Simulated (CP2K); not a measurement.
# CuPd under changes of volume

One of the cells (13.961 Å³/atom); the others are scaled copies at fixed shape and fractional positions:

```
CELL_PARAMETERS angstrom
2.67001 0.00000 0.00000
-0.94546 2.49701 0.00000
0.00000 0.00000 4.18800
ATOMIC_POSITIONS crystal
Pd 0.50000 0.50000 0.50000
Cu 0.00000 0.00000 0.00000
```

The cell comes from a database or a generator and needn't be the stable form of this composition.

| Item | Value |
| --- | --- |
| Program | CP2K 2026.2 |
| Functional | PBEsol |
| Potentials or basis | POTENTIAL_UZH Pd GTH-PBE-q18, Cu GTH-PBE-q11; TZVP-MOLOPT-PBE-GTH basis |
| Density cutoff | 6803 eV |
| k mesh | 11 × 11 × 7 |
| Occupations | fermi-dirac, width 0.05 eV |
| Spin | no spin polarisation |

| volume (Å³/atom) | energy over the lowest point (meV/atom) | pressure (GPa) |
| --- | --- | --- |
| 13.123 | 2.49 | 3.5 |
| 13.402 | 0.00 | -0.5 |
| 13.682 | ? | ? |
| 13.961 | 13.81 | -7.1 |
| 14.240 | 27.64 | -9.8 |
| 14.519 | 46.83 | -12.2 |
| 14.798 | 69.89 | -14.2 |

**Question.** What does the run at 13.682 Å³/atom give?

**Answer.** Energy over the lowest point 4.04 meV/atom; pressure -4.0 GPa.

Worked out: A Birch-Murnaghan fit of order 3 (a polynomial in V^(-2/3)) to the other rows has its minimum at 13.36 Å³/atom with B0 = V·E''(V) = 171 GPa and B' = 3.8 at fixed shape and positions, which overstates the stiffness. It gives 4.07 meV/atom at 13.682 Å³/atom, against the run's 4.04, and -dE/dV = -3.9 GPa, against -4.0.

Energies are extrapolated to zero smearing.

Caveats: the potentials were made for another functional, which shifts forces and pressure; the basis of atomic orbitals isn't converged, which shifts pressures, moduli and gaps.

Time and hardware: 7 timed runs behind this (PBEsol single point; inputs of 2 atoms) took 1.9 to 3.5 min of wall time each (median 2.7 min), on one thread of AMD EPYC 9R45 (Zen 5). Launch command: `OMP_NUM_THREADS=1 cp2k.psmp -i cupd_eos.inp -o cupd_eos.out`. The hosts were shared with other jobs, which can slow a run.
